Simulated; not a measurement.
## GdIn under compression and expansion

```xyz
2
Lattice="3.8300 0.0000 0.0000 0.0000 3.8300 0.0000 0.0000 0.0000 3.8300" Properties=species:S:1:pos:R:3 pbc="T T T"
Gd    0.0000    0.0000    0.0000
In    1.9150    1.9150    1.9150
```

The cell is COD entry 2310167, as deposited and not checked against the literature; nothing was relaxed.

Where the f shell is localised, expect the real compound to differ from this run without U.

Other magnetic orders may lie lower; this is the state that the run reached.

No spin–orbit coupling, which matters for the heavy atoms here.

Methods: DFT, PBE, all-electron LAPW, scalar-relativistic; DFT, PBE, PAW with the program's default frozen-core files, scalar-relativistic.

For LAPW: a Γ-centred 9×9×9 k mesh, Fermi–Dirac smearing of 0.05 eV, basis error target 0.25 meV/atom, spin-polarised from start moments Gd1 7 μB. PAW takes a cutoff of 420 eV at this cell. The runs share mesh, smearing and spin set-up. Plane-wave (PAW) pressures include the program's estimate of the Pulay term.

The cell above is scaled evenly, with fractional coordinates and shape held.

| V/V(cell) | V (Å³/atom) | P, LAPW (GPa) | P, PAW (GPa) | moment, LAPW (μB) | free energy over the lowest listed, PAW (meV/atom) |
| --- | --- | --- | --- | --- | --- |
| 0.9405 | 26.420 | 2.85 | 2.85 | 7.21 | 10.6 |
| 0.9700 | 27.248 | ? | ? | ? | ? |
| 1.0000 | 28.091 | -0.62 | -0.62 | 7.21 | 0.0 |
| 1.0300 | 28.934 | -1.97 | -1.98 | 7.21 | 6.9 |
| 1.0600 | 29.776 | -3.11 | -3.12 | 7.21 | 20.4 |

Fill in the row V/V(cell) = 0.9700.

P, LAPW (GPa) = 0.99, P, PAW (GPa) = 0.99, moment, LAPW (μB) = 7.21, free energy over the lowest listed, PAW (meV/atom) = 0.8.

What do Birch–Murnaghan fits to the pressures give?

LAPW: V0 = 27.75 Å³/atom, B0 = 52 GPa, B0′ = 4.6; PAW: V0 = 27.75 Å³/atom, B0 = 52 GPa, B0′ = 4.6.

PAW's V0 lies -0.01 % from the all-electron value and its B0 0.1 %. Symmetry fixes shape and coordinates here, so this is the relaxed modulus.

Time and hardware: 10 timed runs behind this (inputs of 2 atoms) took 18 s to 2.2 min of wall time each (median 58 s), on one thread (processor not recorded). The program was a development build.
